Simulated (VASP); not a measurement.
# BaO2 (I4/mmm) in VASP: further runs, part 2 of 2

VASP 6.6.1. Earlier steps stand in the parts before.

## (4) Relaxation of cell and atoms, PBEsol

This run uses another cell than the first one, of 16.33 Å³/atom, 1.019 times its volume.

INCAR

```
SYSTEM = BaO2
PREC = Accurate ; ENCUT = 600
EDIFF = 1E-7 ; ISMEAR = 0
SIGMA = 0.02 ; LREAL = .False.
LASPH = .True. ; NELM = 100
ALGO = Normal ; ISIF = 3
LWAVE = .False. ; LCHARG = .False.
GGA = PS ; IBRION = 2
NSW = 100 ; EDIFFG = -0.005
```

KPOINTS

```
Automatic mesh
0
Gamma
  10 10 10
  0 0 0
```

POSCAR

```
BaO2
1.0
   -1.9008000000      1.9008000000      3.3893000000
    1.9008000000     -1.9008000000      3.3893000000
    1.9008000000      1.9008000000     -3.3893000000
Ba O
1 2
Direct
    0.0000000000      0.0000000000      0.0000000000
    0.3907000000      0.3907000000      0.0000000000
    0.6093000000      0.6093000000      0.0000000000
```

Potentials or basis: VASP PAW PBE potentials, release 64 (Ba_sv, O).

Command:

```
cat potpaw_PBE.64/Ba_sv/POTCAR potpaw_PBE.64/O/POTCAR > POTCAR
mpirun -np 1 vasp_std > vasp.out
```

OUTCAR:

```text
SYSTEM = BaO2
   PREC = Accurate
   ENCUT = 600
   EDIFF = 1E-7
   ISMEAR = 0
   LREAL = .False.
   LASPH = .True.
   NELM = 100
   ISIF = 3
   GGA = PS
   IBRION = 2
   NSW = 100
   EDIFFG = -0.005

 ion  position               nearest neighbor table
   1  0.000  0.000  0.000-   2 2.65   3 2.65   3 2.79   3 2.79   3 2.79   2 2.79   2 2.79   2 2.79
                             3 2.79   2 2.79
   2  0.391  0.391  0.000-   3 1.48   1 2.65   1 2.79   1 2.79   1 2.79   1 2.79
   3  0.609  0.609  0.000-   2 1.48   1 2.65   1 2.79   1 2.79   1 2.79   1 2.79

  LATTYP: Found a body centered tetragonal cell.
 ALAT       =     3.8016000000
 C/A-ratio  =     1.7830913300

  Lattice vectors:

 A1 = (  -1.9008000000,   1.9008000000,   3.3893000000)
 A2 = (   1.9008000000,  -1.9008000000,   3.3893000000)
[... 389 lines left out ...]
      5      -8.6342      2.00000
      6      -8.6342      2.00000
      7      -3.9978      2.00000
      8      -1.1392      2.00000
      9      -1.1392      2.00000
     10       1.1894      2.00000
     11       1.1894      2.00000
     12       5.5274      0.00000
     13       6.8420      0.00000
     14       7.4603      0.00000
[... 401 lines left out ...]
      2     -18.6244      2.00000
      3     -12.2327      2.00000
      4      -9.6296      2.00000
      5      -9.1274      2.00000
      6      -8.7391      2.00000
      7      -2.8237      2.00000
      8      -1.6862      2.00000
      9      -1.0857      2.00000
     10       1.1036      2.00000
     11       1.8387      2.00000
     12       6.0824      0.00000
     13       8.2017      0.00000
     14       8.9723      0.00000
     15       9.6951      0.00000

 [... further k-points ...]

------------------------ aborting loop because EDIFF is reached ----------------------------------------

  FORCE on cell =-STRESS in cart. coord.  units (eV):
  Direction    XX          YY          ZZ          XY          YZ          ZX
  --------------------------------------------------------------------------------------
  -------------------------------------------------------------------------------------
  Total        0.0091341      0.0091341     -0.0078418      0.0000000      0.0000000      0.0000000
  in kB        0.2968335      0.2968335     -0.2548347      0.0000000      0.0000000      0.0000000
  external PRESSURE =       0.1129441 kB  Pullay stress =       0.0000000 kB
[... 18 lines left out ...]
  FREE ENERGIE OF THE ION-ELECTRON SYSTEM (eV)
  ---------------------------------------------------
  free  energy   TOTEN  =       -18.3106576270 eV

  energy  without entropy=      -18.3106576270  energy(sigma->0) =      -18.31065763

 reached required accuracy - stopping structural energy minimisation
```

OSZICAR:

```text
N       E                     dE             d eps       ncg     rms          rms(c)
DAV:   1     0.141556450653E+03    0.14156E+03   -0.13023E+04  3060   0.155E+03
DAV:   2    -0.130679995444E+02   -0.15462E+03   -0.15069E+03  4056   0.284E+02
DAV:   3    -0.196863374348E+02   -0.66183E+01   -0.66055E+01  4315   0.665E+01
[... 49 lines left out ...]
DAV:   2    -0.183108125548E+02    0.41123E-03   -0.82160E-04  4341   0.221E-01    0.644E-02
DAV:   3    -0.183106686871E+02    0.14387E-03   -0.18586E-04  3718   0.106E-01    0.192E-02
DAV:   4    -0.183106572749E+02    0.11412E-04   -0.25591E-05  4201   0.396E-02    0.535E-03
DAV:   5    -0.183106575324E+02   -0.25750E-06   -0.13864E-06  4096   0.109E-02    0.126E-03
DAV:   6    -0.183106576270E+02   -0.94658E-07   -0.14800E-07  3229   0.306E-03
   6 F= -.18310658E+02 E0= -.18310658E+02  d E =-.503145E-04
```

CONTCAR:

```text
BaO2
   1.00000000000000
    -1.9016307829882957    1.9016307829882957    3.4084221452702135
     1.9016307829882957   -1.9016307829882957    3.4084221452702135
     1.9016307829882957    1.9016307829882957   -3.4084221452702135
  Ba              O
     1     2
Direct
     1.0000000000000000    1.0000000000000000    1.0000000000000000
     0.3913073870889248    0.3913073870889248    0.0000000000000000
     0.6086926129110751    0.6086926129110751    1.0000000000000000

  0.00000000E+00  0.00000000E+00  0.00000000E+00
  0.00000000E+00  0.00000000E+00  0.00000000E+00
  0.00000000E+00  0.00000000E+00  0.00000000E+00
```

Wall time 3.2 min (1 thread of AMD EPYC 9R45 (Zen 5), shared host); peak memory 0.24 GiB.

Results:

```
Free energy                            : -18.3107 eV
Relaxed volume                         : 16.43 Å³/atom
Relaxed cell                           : a = 4.342 Å, b = 4.342 Å, c = 4.342 Å, α = 128.05°, β = 128.05°, γ = 76.55°
Space group after relaxing (to 0.05 Å) : I4/mmm (No. 139)
Energy gained by relaxing              : 0.3 meV/atom
Ionic steps                            : 6
Pressure after relaxing                : 0.0 GPa
Largest force after relaxing           : 0.004 eV/Å
Band gap on the k mesh                 : 2.01 eV, direct
```

Forces in eV/Å, atoms in the order of the input:
```
Ba   0.000  0.000  0.000
O    0.000  0.000  0.004
O    0.000  0.000 -0.004
```

Step by step:
```csv
step,energy change (eV),largest force (eV/Å),pressure (GPa),volume (Å³)
1,0.0000,0.0457,0.45,48.98
2,-0.0007,0.0370,-0.06,49.31
3,-0.0007,0.0361,-0.12,49.35
4,-0.0008,0.0505,0.04,49.32
5,-0.0008,0.0194,-0.02,49.33
6,-0.0008,0.0036,0.01,49.30
```

Final structure:
```
Ba O
1.0
    -1.90163    1.90163    3.40842
     1.90163   -1.90163    3.40842
     1.90163    1.90163   -3.40842
Ba O
1 2
Direct
  0.00000 0.00000 0.00000
  0.39131 0.39131 0.00000
  0.60869 0.60869 0.00000
```

Levels at points of the mesh, in eV from the valence-band top:
| k point | band 7 | band 8 | band 9 | band 10 | band 11 | band 12 | band 13 | band 14 | band 15 |
| --- | --- | --- | --- | --- | --- | --- | --- | --- | --- |
| (0.00, 0.00, 0.00) | -6.36 | -3.51 | -3.51 | -1.18 | -1.18 | 3.16 | 4.47 | 5.09 | 7.06 |
| (0.50, 0.00, 0.00) | -4.98 | -4.80 | -4.64 | -0.45 | -0.32 | 3.01 | 4.88 | 5.91 | 7.11 |
| (0.50, 0.50, 0.00) | -5.76 | -3.23 | -3.14 | -2.33 | -0.26 | 4.81 | 6.27 | 6.48 | 7.89 |
| (0.50, 0.50, 0.50) | -5.36 | -3.50 | -3.50 | 0.00 | 0.00 | 2.01 | 4.28 | 5.77 | 7.91 |

Caveat: the PAW data sets were made with another functional, which shifts forces and pressure a little; spin-orbit coupling is left out, which moves the levels of the heavy elements.

## (5) The runs side by side

| task | cell | cutoff (eV) | smearing | gap on the mesh (eV) | pressure (GPa) | relaxed volume (Å³/atom) |
| --- | --- | --- | --- | --- | --- | --- |
| relaxation of cell and atoms | relaxed from: cell and atoms relaxed tightly for response | 600 | gaussian 0.01 eV | 2.00 | 0.0 | 16.44 |
| single point | I4/mmm, 16.03 Å³/atom | 520 | gaussian 0.02 eV | 1.95 | 2.5 | - |
| relaxation of cell and atoms | relaxed | 600 | gaussian 0.02 eV | 2.01 | 0.0 | 16.43 |

Alike in all rows: level PBEsol; potentials or basis VASP PAW PBE potentials, release 64 (Ba_sv, O); no spin polarisation; k mesh 10 × 10 × 10.

Caveats: the PAW data sets were made with another functional, which shifts forces and pressure a little; spin-orbit coupling is left out, which moves the levels of the heavy elements.

Absolute energies hang on the potentials; compare differences alone.
